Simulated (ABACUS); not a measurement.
# Th (P-1) in ABACUS: tuning mixing type

Aim: find the choice of mixing type that runs Th fastest, at LDA. This setting moves, with any that are tied to it; all else stays.

Everything below comes from runs of ABACUS 3.10.1. Logs are shortened: lines on timing, memory, paths and dates and some standing lists are left out, and cuts for length are marked.

## Step 1: The cell of the first run

The typed cell holds 1 atom: a = 3.566 Å, b = 3.512 Å, c = 3.579 Å, α = 109.71°, β = 108.76°, γ = 109.45°.

This isn't the form of Th at room conditions, which is fcc.

The cell isn't the ideal one: cell strained at random.

## Step 2: With mixing type broyden

INPUT

```
INPUT_PARAMETERS
suffix              Th
calculation         scf
basis_type          lcao
pseudo_dir          ./
orbital_dir         ./
symmetry            1
dft_functional      pz
ecutwfc             123
pseudo_rcut         10
nspin               1
nbands              19
ks_solver           scalapack_gvx
smearing_method     mp
smearing_sigma      0.00734986
scf_thr             1e-07
scf_nmax            60
mixing_type         broyden
mixing_beta         0.7
cal_force           1
cal_stress          1
out_mul             1
```

STRU

```
ATOMIC_SPECIES
Th 232.0377 Th.upf

NUMERICAL_ORBITAL
Th_confined-atom_8au_4s3p3d2f.orb

LATTICE_CONSTANT
1.8897261246

LATTICE_VECTORS
-2.0344680000 2.0749830000 2.0672180000
2.0122280000 -2.0504830000 2.0204790000
2.0700600000 2.0860760000 -2.0427190000

ATOMIC_POSITIONS
Direct

Th
0.0
1
-0.0396830000 -0.0349630000 -0.0118110000 1 1 1
```

KPT

```
K_POINTS
0
Gamma
7 7 7 0 0 0
```

Potentials or basis: PseudoDojo NC SR 0.4.1 LDA standard, unnamed-code NC actinides, DZP LCAO (the cutoffs set its grid).

Run with:

```bash
> OMP_NUM_THREADS=1 mpirun -np 4 abacus > log
```

Wall time 23 s (4 MPI ranks of Intel Xeon Platinum 8375C at 2.90GHz (Ice Lake), shared host); peak memory 0.52 GiB.

Results (log left out):

```yaml
Free_energy: -11804.8335 eV
Pressure: -7.9 GPa
Band_gap_on_the_k_mesh: none (metal or under the smearing width)
```

## Step 3: With mixing type pulay

Edit INPUT of step 2 so:

```diff
@@ -17,3 +17,3 @@
 scf_nmax            60
-mixing_type         broyden
+mixing_type         pulay
 mixing_beta         0.7
```

STRU is that of step 2.

KPT is that of step 2.

Potentials or basis: PseudoDojo NC SR 0.4.1 LDA standard, unnamed-code NC actinides, DZP LCAO (the cutoffs set its grid).

Run with:

```bash
> OMP_NUM_THREADS=1 mpirun -np 4 abacus > log
```

It took 23 s on 4 MPI ranks of Intel Xeon Platinum 8375C at 2.90GHz (Ice Lake), shared host; peak memory 0.56 GiB.

The run converged. Its results:

| Quantity | Value |
| --- | --- |
| Free energy | -11804.8335 eV |
| Pressure | -7.9 GPa |
| Band gap on the k mesh | none (metal or under the smearing width) |

## Step 4: With mixing type plain

Edit INPUT of step 3 so:

```diff
@@ -17,3 +17,3 @@
 scf_nmax            60
-mixing_type         pulay
+mixing_type         plain
 mixing_beta         0.7
```

STRU is that of step 3.

KPT is that of step 3.

Potentials or basis: PseudoDojo NC SR 0.4.1 LDA standard, unnamed-code NC actinides, DZP LCAO (the cutoffs set its grid).

Run with:

```bash
> OMP_NUM_THREADS=1 mpirun -np 4 abacus > log
```

running log:

```text
[... set-up lines left out ...]
 LCAO ALGORITHM --------------- ION=   1  ELEC=   1--------------------------------

 Density error is 0.0414399635899
----------------------------------------------------------
     Energy           Rydberg                 eV
----------------------------------------------------------
 E_KohnSham     -867.6084837833      -11804.4190125937
 E_Harris       -878.3332437412      -11950.3368577031
 E_Fermi        1.3282986246         18.0724299401
----------------------------------------------------------

 LCAO ALGORITHM --------------- ION=   1  ELEC=   2--------------------------------

 Density error is 0.00430106204417
----------------------------------------------------------
     Energy           Rydberg                 eV
----------------------------------------------------------
 E_KohnSham     -867.6389488490      -11804.8335110767
 E_Harris       -867.4184876916      -11801.8339831485
 E_Fermi        1.2970085131         17.6467061321
----------------------------------------------------------
[... 91 lines left out ...]
 Density error is 1.18311116279e-07
----------------------------------------------------------
     Energy           Rydberg                 eV
----------------------------------------------------------
 E_KohnSham     -867.6389472770      -11804.8334896885
 E_Harris       -867.6389473232      -11804.8334903174
 E_Fermi        1.2973040729         17.6507274302
----------------------------------------------------------

 LCAO ALGORITHM --------------- ION=   1  ELEC=  12--------------------------------

 Density error is 3.84522624887e-08
----------------------------------------------------------
     Energy           Rydberg                 eV
----------------------------------------------------------
 E_KohnSham     -867.6389472770      -11804.8334896882
 E_KS(sigma->0) -867.6389392981      -11804.8333811304
 E_Harris       -867.6389473124      -11804.8334901700
 E_band         -158.3843557964      -2154.9297128899
 E_one_elec     -595.7580189941      -8105.7036875118
 E_Hartree      255.4333753368       3475.3493639533
 E_xc           -105.6335903207      -1437.2187285591
 E_Ewald        -421.6806893624      -5737.2601118971
 E_entropy(-TS) -0.0000239365        -0.0003256734
 E_descf        0.0000000000         0.0000000000
 E_exx          0.0000000000         0.0000000000
 E_Fermi        1.2973040770         17.6507274854
----------------------------------------------------------

 charge density convergence is achieved
 final etot is -11804.83349 eV
 EFERMI = 17.650727485 eV

 STATE ENERGY(eV) AND OCCUPATIONS    NSPIN == 1
 1/172 kpoint (Cartesian) = 0.0000 0.0000 0.0000 (1357 pws)
       1       -258.625     0.00583090
       2       -165.905     0.00583090
       3       -165.902     0.00583090
       4       -165.900     0.00583090
       5       -66.5665     0.00583090
       6       -66.5632     0.00583090
[... 11 lines left out ...]
      18        18.8122   -4.88912e-61
      19        19.0060   -3.75506e-82
[... 85 lines left out ...]
 6/172 kpoint (Cartesian) = 0.035082 0.033620 0.069886 (1359 pws)
       1       -258.625      0.0116618
       2       -165.905      0.0116618
       3       -165.902      0.0116618
       4       -165.900      0.0116618
       5       -66.5666      0.0116618
       6       -66.5633      0.0116618
[... 11 lines left out ...]
      18        19.3861   -7.90063e-89
      19        19.7377   -9.50136e-89

[... levels at 166 further k points ...]

 correction force for each atom along direction 1 is 3.81232e-06
 correction force for each atom along direction 2 is 1.74300e-05
 correction force for each atom along direction 3 is -1.39636e-05
------------------------------------------------------------------------------------------
 TOTAL-FORCE (eV/Angstrom)
------------------------------------------------------------------------------------------
                       Th1         0.0000000000         0.0000000000         0.0000000000
------------------------------------------------------------------------------------------

----------------------------------------------------------------
 TOTAL-STRESS (KBAR)
----------------------------------------------------------------
       -81.3315185495        -6.1349542534         4.0201480180
        -6.1349542534       -75.0513700170        -4.6638939831
         4.0201480180        -4.6638939831       -79.5074000304
----------------------------------------------------------------
 TOTAL-PRESSURE: -78.630096 KBAR

 --------------------------------------------
 !FINAL_ETOT_IS -11804.8334896882079192 eV
 --------------------------------------------
```

stdout:

```text
[... set-up lines left out ...]
 Self-consistent calculations for electrons
 ---------------------------------------------------------
 SPIN    KPOINTS         PROCESSORS  THREADS     NBASE
 1       172             4           4           42
 ---------------------------------------------------------
[... 25 lines left out ...]
 TOTAL-STRESS (KBAR)
----------------------------------------------------------------
       -81.3315185495        -6.1349542534         4.0201480180
        -6.1349542534       -75.0513700170        -4.6638939831
         4.0201480180        -4.6638939831       -79.5074000304
----------------------------------------------------------------
 TOTAL-PRESSURE: -78.630096 KBAR
```

Run time: 29 s. Hardware: 4 MPI ranks of Intel Xeon Platinum 8375C at 2.90GHz (Ice Lake), shared host; peak memory 0.56 GiB.

Results:

* Free energy: -11804.8335 eV
* Pressure: -7.9 GPa
* Band gap on the k mesh: none (metal or under the smearing width)

## Step 5: Result

```csv
mixing type,energy less the last converged row (meV/atom),SCF cycles,wall time (s)
broyden,0.00,8,23
pulay,0.00,8,23
plain,0.00,12,29
```

Fastest here: broyden (23 s), level within noise with pulay; slowest of those that converged: plain (29 s). These are single runs, one after another on one machine, so differences under about a fifth mean little.

Caveats: the atomic orbitals were generated for these runs and aren't a published set; spin-orbit coupling is left out, which moves the levels of the heavy elements; the basis of atomic orbitals isn't converged, which shifts pressures, moduli and gaps.
